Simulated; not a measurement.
Crystal: EuNiGe3.

```xyz
5
Lattice="-2.1658 2.1658 4.9065 2.1658 -2.1658 4.9065 2.1658 2.1658 -4.9065" Properties=species:S:1:pos:R:3 pbc="T T T"
Eu    0.0000    0.0000    0.0160
Ge    0.0000    0.0000    5.7228
Ge    0.0000    2.1658    2.4275
Ge    2.1658    0.0000    2.4275
Ni    0.0000    0.0000    3.3947
```

The cell is a database's computed one.

| Quantity | Value |
| --- | --- |
| Program | unnamed code |
| Task | relaxation of cell and atoms |
| Functional | LDA |
| Potentials or basis | built-in PAW |
| Cutoff | 420 eV (not typed: the program's choice for these potentials) |
| k mesh | 9 × 9 × 9 |
| Occupations | fermi-dirac, width 0.05 eV |
| Spin | collinear spin, ferromagnetic start |
| Starting moments | [7.0, 0.0, 0.0, 0.0, 1.0] μB |

At the start: volume 18.41 Å³/atom.

Question: Where does the relaxation end?

Answer: It ends after 6 steps and the volume is 17.31 Å³/atom (-6.0 %); space group I4mm (No. 107, to 0.05 Å); moment 6.73 μB per cell.

The path:
```tsv
step	energy change (eV)	largest force (eV/Å)	volume (Å³)
1	0.0000	0.2353	92.06
2	-0.0996	0.3369	86.73
3	-0.1074	0.0671	86.47
4	-0.1082	0.0174	86.54
5	-0.1082	0.0018	86.55
6	-0.1059	0.0018	86.55
```

Final structure:
```
Eu Ge Ni
1.0
    -2.12184    2.12184    4.80587
     2.12184   -2.12184    4.80587
     2.12184    2.12184   -4.80587
Eu Ge Ni
1 3 1
Direct
  0.00335 0.00335 0.00000
  0.58091 0.58091 0.00000
  0.74793 0.24793 0.50000
  0.24793 0.74793 0.50000
  0.34539 0.34539 0.00000
```

Caveat: the plane-wave basis is chosen anew once the cell has moved, so the energies of steps on either side of that aren't comparable; without U or exact exchange the f levels are misplaced, which can close gaps and shift moments and volumes; the PAW data sets come from PBE, with cores solved anew for the run's functional, which leaves a small shift of forces and pressure.

The LDA cell relaxation behind this (5 atoms in its input) took 1.8 min of wall time on 2 threads of AMD EPYC 9R45 (Zen 5), with a peak memory of 0.82 GiB. Launch command: `dft run input.yaml --threads 2 --pin off --max-ram 5632MiB --backend cpu --events-out ev --progress --plain --runs-dir out`. The host was shared, and the program was a development build.
